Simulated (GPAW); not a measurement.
Fe: equation of state with r2SCAN+D4

The system is Fe.

```xyz
1
Lattice="-1.4430 1.4430 1.4430 1.4430 -1.4430 1.4430 1.4430 1.4430 -1.4430" Properties=species:S:1:pos:R:3 pbc="T T T"
Fe    0.0000    0.0000    0.0000
```

* Program: GPAW 26.7.0
* Task: equation of state
* Functional: r2SCAN
* Dispersion: D4
* Potentials or basis: GPAW PAW data sets (gpaw-data 1.2.1)
* Cutoff: 600 eV
* Basis: pw
* k mesh: 10 × 10 × 10
* Occupations: fermi-dirac, width 0.05 eV
* Spin: collinear spin, ferromagnetic start
* Starting moments: [3.0] μB
* Maxiter: 150
* Eos scales: [0.94, 0.96, 0.98, 1.0, 1.02, 1.04, 1.06]

| Property | Result |
| --- | --- |
| Equilibrium volume | 11.88 Å³/atom (rough: see the caveat) |
| Bulk modulus | 162 GPa (rough) |

Energy against volume, from the lowest point:
| volume (Å³/atom) | energy (meV/atom) |
| --- | --- |
| 11.298 | 16.41 |
| 11.538 | 4.78 |
| 11.778 | 0.00 |
| 12.019 | 0.79 |
| 12.259 | 5.24 |
| 12.499 | 13.36 |
| 12.740 | 25.65 |

Wall time 2.3 min on 1 thread of Intel(R) Xeon(R) 6985P-C CPU @ 2.30GHz (Granite Rapids) (shared host), peak memory 0.56 GiB.

Caveat: the fit is doubtful: noisy points or a state that changes with volume; the PAW data sets were made with another functional, which shifts forces and pressure a little.
